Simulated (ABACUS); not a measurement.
Here is an ABACUS 3.10.1 calculation.

Contents of INPUT:

```
INPUT_PARAMETERS
suffix              Mg2Ge
calculation         scf
basis_type          pw
pseudo_dir          ./
symmetry            1
dft_functional      GGA_X_RPBE+GGA_C_PBE
ecutwfc             124
pseudo_rcut         10
nspin               1
nbands              32
ks_solver           dav
smearing_method     fd
smearing_sigma      0.00367493
scf_thr             1e-08
scf_nmax            100
mixing_type         broyden
mixing_beta         0.7
cal_force           1
cal_stress          1
out_chg             1
kpar                4
```

STRU

```
ATOMIC_SPECIES
Ge 72.6300 Ge.upf
Mg 24.3050 Mg.upf

LATTICE_CONSTANT
1.8897261246

LATTICE_VECTORS
0.0000000000 3.1890000000 3.1890000000
3.1890000000 0.0000000000 3.1890000000
3.1890000000 3.1890000000 0.0000000000

ATOMIC_POSITIONS
Cartesian

Ge
0.0
1
0.0000000000 0.0000000000 0.0000000000 1 1 1

Mg
0.0
2
4.7835000000 4.7835000000 4.7835000000 1 1 1
1.5945000000 1.5945000000 1.5945000000 1 1 1
```

File KPT:

```
K_POINTS
0
Gamma
6 6 6 0 0 0
```

Potentials or basis: PseudoDojo NC SR 0.5 PBE stringent, plane waves.

The run is started by

```console
$ OMP_NUM_THREADS=1 mpirun -np 4 abacus > log
```

(1) What does it give for the pressure?

(2) Estimate the band gap on the k mesh.

Answers

(1) 2.7 GPa.

(2) 0.16 eV, indirect (least direct gap 1.17 eV).

Caveat: the potentials were made for another functional, which shifts forces and pressure.

Cost: the RPBE band structure behind this (3 atoms in its input) needed 20 s of wall time on 4 MPI ranks of AMD EPYC 9R14 (Zen 4). The host was shared with other jobs, which can slow a run.
